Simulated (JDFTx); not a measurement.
Crystal: TiS2.

```
Ti S
1.0
     3.41200    0.00000    0.00000
    -1.70600    2.95488    0.00000
     0.00000    0.00000    5.69500
Ti S
1 2
Direct
  0.00000 0.00000 0.00000
  0.66667 0.33333 0.75000
  0.33333 0.66667 0.25000
```

| Item | Value |
| --- | --- |
| Program | JDFTx 1.7.0 (patched build) |
| Task | single point |
| Functional | PBE |
| Potentials or basis | PseudoDojo-SR-PBE-0.5-standard |
| Cutoff | 1143 eV |
| Density cutoff | 4572 eV |
| k mesh | 9 × 9 × 5 |
| Occupations | fermi-dirac, width 0.05 eV |
| Spin | no spin polarisation |

On this cell: pressure 0.4 GPa; largest force 0.135 eV/Å; band gap on the k mesh none (metal or under the smearing width).

The same run follows on a disturbed copy (atoms moved at random, drawn with an rms of 0.05 Å):

```
Ti S
1.0
     3.41200    0.00000    0.00000
    -1.70600    2.95488    0.00000
     0.00000    0.00000    5.69500
Ti S
1 2
Direct
  0.01780 0.99727 0.99978
  0.66940 0.33265 0.74946
  0.33983 0.65953 0.25554
```

Task: What changes?

Result: The energy (extrapolated to zero smearing) moves by +4.3 meV/atom; pressure -0.6 GPa; largest force 0.455 eV/Å; band gap on the k mesh none (metal or under the smearing width).

Forces on the atoms (eV/Å):
```
Ti  -0.063 -0.008  0.216
S    0.113 -0.047  0.233
S   -0.050  0.055 -0.449
```

Stress tensor (GPa, compression positive):
```
-0.71  0.19 -0.62
 0.19 -0.53  0.38
-0.62  0.38 -0.42
```

Caveats: forces may be off by hundredths of an eV/Å.

Time and hardware: of two timed runs behind this (PBE single point; inputs of 3 atoms), the shorter took 4.4 min of wall time and the longer 18 min, on one thread of Arm Neoverse V2. Launch command: `jdftx -c 1 -i TiS2.in -o TiS2.out`. The hosts were shared with other jobs, which can slow a run.
